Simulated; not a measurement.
The system is KCaF3.

```
Ca K F
1.0
     4.48173    0.00000    0.00000
     0.00000    4.48173    0.00000
     0.00000    0.00000    4.48173
Ca K F
1 1 3
Direct
  0.00000 0.00000 0.00000
  0.50000 0.50000 0.50000
  0.50000 0.00000 0.00000
  0.00000 0.00000 0.50000
  0.00000 0.50000 0.00000
```

The cell comes from a database or a generator and needn't be the stable form of this composition.

A run of the program on this cell left the log below. Logs are shortened: lines on timing, memory, paths and dates and some standing lists are left out, and cuts for length are marked.

```text
Warning: RAYON_NUM_THREADS=2 ignored (pool sized by the plan → 2); use --threads N
Engine: dft, x86_64-unknown-linux-gnu
Pseudopotentials: kind: paw
Pseudopotential: Ca, paw, valence charge 10, recommended cutoff 420 eV (normal), Ca.paw
Pseudopotential: K, paw, valence charge 9, recommended cutoff 420 eV (normal), K.paw
Pseudopotential: F, paw, valence charge 7, recommended cutoff 420 eV (normal), F.paw
Functional definition: PBE
  parameter kappa = 0.804
  parameter beta = 0.06672455060314922
  exchange = pbe_x(kappa = kappa, mu = beta*pi^2/3)
  correlation = pbe_c(beta = beta)
Crystal: 5 atoms, lattice volume = 90.019 Å³
Basis set: ecut = 420 eV, 1791 PW (Γ), exchange–correlation on 60×60×60 points (8 copies of the dense FFT grid, shifted against one another)
Bands: 25, of which v1, the nominal top of the filled ones, is band 20 counted from 1 (19 counted from 0)
Symmetry: 48 space group operations
Space group: Pm-3m (ITA 221), of the structure as read, at distance tolerance 4.5e-5 Å
k-points: 20 of 216
Non-local potential: Ca, projectors of the file, l = 0: 3, l = 1: 2, l = 2: 2
Non-local potential: K, projectors of the file, l = 0: 3, l = 1: 2, l = 2: 2
Non-local potential: F, projectors of the file, l = 0: 2, l = 1: 2, l = 2: 1
PAW form: soft (Blöchl's): semilocal exchange-correlation on the pseudo side does not see the compensation charge
PAW one-centre angular grid: Ca, 110 points (default); XC on 64 Gauss nodes
PAW one-centre angular grid: K, 110 points (default); XC on 64 Gauss nodes
PAW one-centre angular grid: F, 110 points (default); XC on 64 Gauss nodes
Initial density: superposition of atomic densities (neutral atoms: chi_scale 0, normalization atom), corrected by the library's trained network
Initial wavefunctions: pseudopotential atomic-orbital guess
Functional: x = pbe(κ = 0.804, μ = 0.2195149727645171), c = pbe(β = 0.06672455060314922)
[... 35 lines left out ...]
SCF converged after 6 iterations
Free energy (F): -5788.583541 eV
Harris-Foulkes:  -5788.583541 eV  (|F-HF|=1.46e-11)
Internal energy: -5788.583541 eV  (E = F + TS)
E sigma→0 (E₀):  -5788.583541 eV
Fermi energy:    4.347685 eV
--- Per-component energies (eV) ---
  E_band       = -365.046117
  E_kinetic    = 1154.335024
  E_local      = -3242.693663  (includes V_loc(G=0)·N_el)
  E_nonlocal   = 296.007267
  E_hartree    = 1182.536356
  E_xc         = -514.700640
  E_vxc        = -646.531621  (∫ρ·V_xc dr)
  E_paw        = -2241.541457  (= ΣΔE_a)
  E_vpaw       = -291.241967  (= ΣTr[D̂ρ^β])
  E_aug_tail   = 0.006195  (compensation charges beyond the density's cutoff)
  E_ewald      = -2422.532623
  E_smearing   = -0.000000  (= −TS)
  E_closure    = 0.000000  (closes the sum)
  Σ components = -5788.583541   (vs F -5788.583541, Δ=0.00e0)
--- Forces (eV/Å), atoms counted from 1 ---
  atom   1  Ca     0.00000000     0.00000000    -0.00000000
  atom   2  K      0.00000000     0.00000000     0.00000000
  atom   3  F      0.00000000     0.00000000     0.00000000
  atom   4  F      0.00000000     0.00000000     0.00000000
  atom   5  F     -0.00000000    -0.00000000     0.00000000
  max |Σ_I F_I| component: 1.38e-28 eV/Å
--- Stress (GPa, compression-positive) ---
       -0.038546      -0.000000       0.000000
       -0.000000      -0.038546      -0.000000
        0.000000      -0.000000      -0.038546
  P = ⅓ Tr σ = -0.0385 GPa (-0.385 kbar)
--- Band table (eV; the first three rows and the last of 20) ---
  k-point 0: bands = ["-34.3063", "-25.5258", "-18.0156", "-17.9079", "-17.9079", "-15.4513", "-15.4513", "-15.4513", "-8.9811", "-8.9811", "-8.9811", "0.3046", "0.3046", "0.3046", "0.8000", "0.8000", "0.8000", "1.0069", "1.0069", "1.0069", "7.3339", "10.0835", "10.0835", "10.0835", "10.2759"]
  k-point 1: bands = ["-34.3051", "-25.5250", "-18.0934", "-17.9657", "-17.9074", "-15.4502", "-15.4502", "-15.2535", "-8.9862", "-8.9792", "-8.9792", "0.2047", "0.3186", "0.3186", "0.7579", "0.7579", "0.7693", "0.7829", "0.9839", "0.9839", "7.6836", "10.1598", "10.2496", "10.2496", "10.4123"]
  k-point 2: bands = ["-34.3027", "-25.5234", "-18.3041", "-17.9831", "-17.9062", "-15.4478", "-15.4478", "-14.8966", "-8.9963", "-8.9754", "-8.9754", "-0.0827", "0.3632", "0.3632", "0.4630", "0.6481", "0.6481", "0.7092", "0.9508", "0.9508", "8.5640", "10.3354", "10.4643", "10.6262", "10.6262"]
  k-point 19: bands = ["-34.2920", "-25.5169", "-18.3959", "-18.3959", "-18.3959", "-14.7255", "-14.7255", "-14.7255", "-9.0341", "-9.0341", "-9.0341", "-0.5255", "-0.1152", "-0.1152", "-0.0740", "-0.0740", "-0.0740", "1.1779", "1.1779", "1.1779", "10.8915", "10.8915", "10.8915", "11.2205", "11.2205"]
--- Relaxed structure (2 steps of the walk, 2 accepted, 1 SCFs on fresh bases) ---
  F+E_penalty+E_count = -5788.58354078 eV   max|allowed force component| = 8.591e-29 eV/Å   (the final SCF, on the basis selected at the relaxed cell)
  cell:  # Å, volume = 89.7969 Å³
    - [4.478030564902418, 5.617295671129437e-35, -5.617295671129437e-35]
    - [8.024708101613482e-36, 4.478030564902418, 0.0]
    - [-5.617295671129437e-35, 0.0, 4.478030564902418]
  atoms:
    - { symbol: Ca, position: [9.875945254788414e-37, 3.497147753112045e-38, -5.035892764481345e-38] }
    - { symbol: K, position: [0.49999999999999994, 0.49999999999999994, 0.49999999999999994] }
    - { symbol: F, position: [0.49999999999999994, 2.7977182024895215e-38, 3.357261842987506e-38] }
    - { symbol: F, position: [3.1614215688132916e-37, 6.29486595560168e-38, 0.49999999999999994] }
    - { symbol: F, position: [3.581079299186733e-37, 0.49999999999999994, 3.357261842987563e-38] }
```

**Question.** Write the input and the command behind it.

**Answer.** Relaxation of cell and atoms with PBE, no spin polarisation. The files as run (others can give the same):

input.yaml
```yaml
crystal:
  lattice:
    - [4.481726, 0.0, 0.0]
    - [0.0, 4.481726, 0.0]
    - [0.0, 0.0, 4.481726]
  atoms:
    - { symbol: Ca, position: [0.0, 0.0, 0.0] }
    - { symbol: K, position: [0.5, 0.5, 0.5] }
    - { symbol: F, position: [0.5, 0.0, 0.0] }
    - { symbol: F, position: [0.0, 0.0, 0.5] }
    - { symbol: F, position: [0.0, 0.5, 0.0] }
hamiltonian:
  xc: pbe
  pseudopotentials: { kind: paw }
kpoints:
  mp_grid: { grid: [6, 6, 6] }
scf:
  occupations: { method: fermi_dirac, width: 0.05 }
output:
  forces: true
  stress: true
  eigenvalues: true
relax:
  f_tol: 0.01
  max_steps: 40
  cell: { stress_tol: 0.05 }
```

Potentials or basis: built-in PAW.
Launch:
```sh
$ dft run input.yaml --threads 2 --pin off --max-ram 5632MiB --backend cpu --events-out ev --progress --plain --runs-dir out
```

Caveat: the plane-wave basis is chosen anew once the cell has moved, so the energies of steps on either side of that aren't comparable; the pressure holds a Pulay correction of +0.4 GPa for the finite cutoff.

Time and hardware: the PBE cell relaxation behind this (5 atoms in its input) needed 4.1 s (wall time) on 2 threads of Intel Xeon Platinum 8375C (Ice Lake), with a peak memory of 0.42 GiB. The host was shared, so the time is rough. The program was a development build.
